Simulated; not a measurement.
# HfGeS, one cell by several methods

```
CELL_PARAMETERS angstrom
3.61000 0.00000 0.00000
0.00000 3.61000 0.00000
0.00000 0.00000 7.94000
ATOMIC_POSITIONS crystal
Hf 0.00000 0.50000 0.27500
Hf 0.50000 0.00000 0.72500
Ge 0.00000 0.00000 0.00000
Ge 0.50000 0.50000 0.00000
S 0.00000 0.50000 0.61700
S 0.50000 0.00000 0.38300
```

Atom numbers follow the list: Hf1, Hf2, Ge3, Ge4, S5, S6.

The cell is COD entry 1538439, as deposited and not checked against the literature; nothing was relaxed.

No spin–orbit coupling, which matters for the heavy atoms here.

Levels of theory: DFT, PBE, PAW with the program's default frozen-core files, scalar-relativistic; DFT, PBE, all-electron PAW with datasets made for the crystal, scalar-relativistic; DFT, PBE, all-electron LAPW, scalar-relativistic.

For PAW: a Γ-centred 7×7×3 k mesh, Fermi–Dirac smearing of 0.02 eV, cutoff 420 eV, no spin polarisation. The crystal-made all-electron datasets (AE datasets) take a cutoff of 380 eV at this cell. LAPW targets a basis error of 0.5 meV/atom. The runs share mesh, smearing and spin set-up. Plane-wave (PAW) pressures include the program's estimate of the Pulay term.

Stress and pressure are positive in compression.

Levels count from the Fermi level.

| quantity | PAW | AE datasets | LAPW |
| --- | --- | --- | --- |
| pressure (GPa) | 2.79 | 2.83 | 2.83 |
| stress xx (GPa) | 2.76 | 2.81 | 2.81 |
| stress zz (GPa) | 2.84 | 2.88 | 2.88 |
| force on Hf1, z (eV/Å) | 0.062 | 0.061 | 0.060 |
| force on S5, z (eV/Å) | 0.164 | 0.164 | 0.164 |
| highest filled level at Γ (eV) | -0.515 | -0.514 | -0.514 |
| lowest empty level at Γ (eV) | 0.264 | 0.264 | 0.264 |
| highest filled level at M (eV) | -2.683 | -2.684 | -2.684 |
| lowest empty level at M (eV) | 2.610 | 2.610 | 2.610 |

PAW's pressure differs from the LAPW value by -0.05 GPa.

Timing: 3 timed runs behind this (inputs of 6 atoms) took 27 to 82 s of wall time each, on 2 threads (processor not recorded). The program was a development build.
